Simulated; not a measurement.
## Mn on a K site in K₂S

Method: DFT PBE, scalar-relativistic, plane waves, PAW. Settings: 420 eV cutoff, 2×2×2 k-mesh, shifted by half a step, Gaussian smearing of 0.01 eV, collinear spin.

Host crystal, relaxed:

```
K S
1.0
     0.00000    3.73104    3.73104
     3.73104    0.00000    3.73104
     3.73104    3.73104    0.00000
K S
2 1
Direct
  0.75000 0.75000 0.75000
  0.25000 0.25000 0.25000
  0.00000 0.00000 0.00000
```

Supercell of 48 atoms, rows in host cell vectors: 1 1 1; 1 -3 1; 1 1 -3. Atoms relax at the host's cell, keeping the symmetry that the supercell leaves at the site. The cell is small, so energies carry finite-size errors of tenths of an eV. The host's Kohn–Sham gap is 2.32 eV. Atoms are taken from and returned to the elements' standard states. Charged cells are corrected for image charges with the computed static dielectric tensor (mean 6.4) and aligned with the host's potential at far atoms (alignment terms reach 0.15 eV; the program doubts the alignment in some charges, where it is up to 0.15 eV). No band-filling term is added, and the Fermi level counts from the host's valence band top.

Defect: Mn on a K site at (0.750, 0.750, 0.750) of the host cell.

(1) What is the formation energy of the neutral defect?

(2) Does the neutral defect carry a moment, and how do its surroundings relax?

(3) Charges +1, 0 were computed. Which is stable where in the gap?

Results:

(1) 3.12 eV.

(2) It changes the cell's moment by 5.50 μB (a fraction, from partly filled bands). The nearest neighbours before are 4 S at 3.23 Å, 6 K at 3.73 Å; after relaxation the atoms near the site are 4 S at 2.61 Å; the largest move is 0.62 Å.

(3) Among the charges computed the stable one is +1 at the valence band top and stays so across the gap. In charge 0 the extra carrier would gain by moving to a band edge of the host, so it isn't bound in the gap. In charge 0 the cell has partly filled bands: a level of the defect may be part filled, the carrier may sit in the host's bands, or levels may cross between the k points, so transitions that involve it are doubtful. Without the alignment that the program doubts, the level (+1/0) would lie at 2.31 eV, inside the gap, so these runs don't decide whether the defect changes charge there. Levels between neighbouring charges: (+1/0) 2.46 eV.

Cost: 6 of the runs behind this took 4.4 s to 15 min of wall time each (median 61 s), on 1 to 10 threads of various AMD EPYC, Arm Neoverse and Intel Xeon processors (where recorded). Of these: PBE single point, 7.4 s on 4 threads; PBE relaxation (2 runs), 3.8 to 15 min each on 4 threads. Launch command of the longest: `dft run input.yaml --threads 4 --pin off --max-ram 6144MiB --backend cpu --events-out ev --progress --plain --runs-dir out`. The times give a sense of scale, and aren't a controlled comparison. Some machines were shared, so the times are rough. The program was a development build.
